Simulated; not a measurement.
# HfOs: frozen-core PAW against all-electron methods

```
CELL_PARAMETERS angstrom
3.23900 0.00000 0.00000
0.00000 3.23900 0.00000
0.00000 0.00000 3.23900
ATOMIC_POSITIONS crystal
Hf 0.00000 0.00000 0.00000
Os 0.50000 0.50000 0.50000
```

Atoms are numbered in the order listed.

The cell is COD entry 1523505, as deposited and not checked against the literature; nothing was relaxed.

Spin–orbit coupling is left out, though it moves levels of the heavy atoms by tenths of an eV or more.

Levels of theory: DFT, PBE, PAW with the program's default frozen-core files, scalar-relativistic; DFT, PBE, all-electron PAW with datasets made for the crystal, scalar-relativistic; DFT, PBE, all-electron LAPW, scalar-relativistic.

For PAW: a Γ-centred 10×10×10 k mesh, Fermi–Dirac smearing of 0.05 eV, cutoff 420 eV, no spin polarisation. The crystal-made all-electron datasets (AE datasets) take a cutoff of 460 eV at this cell. LAPW targets a basis error of 1 meV/atom. The runs share mesh, smearing and spin set-up. Plane-wave (PAW) pressures include the program's estimate of the Pulay term.

Stress and pressure are positive in compression.

Levels count from the Fermi level.

```tsv
quantity	PAW	AE datasets	LAPW
pressure (GPa)	4.29	4.31	4.31
highest filled level at X (eV)	-0.702	-0.701	-0.701
lowest empty level at X (eV)	1.032	1.034	1.034
highest filled level at M (eV)	-3.415	-3.415	-3.415
lowest empty level at M (eV)	0.487	0.487	0.487
highest filled level at R (eV)	-2.095	-2.095	-2.095
lowest empty level at R (eV)	0.588	0.588	0.588
```

Cost: 3 timed runs behind this (inputs of 2 atoms) took 16 to 36 s of wall time each, on one thread (processor not recorded). The program was a development build.
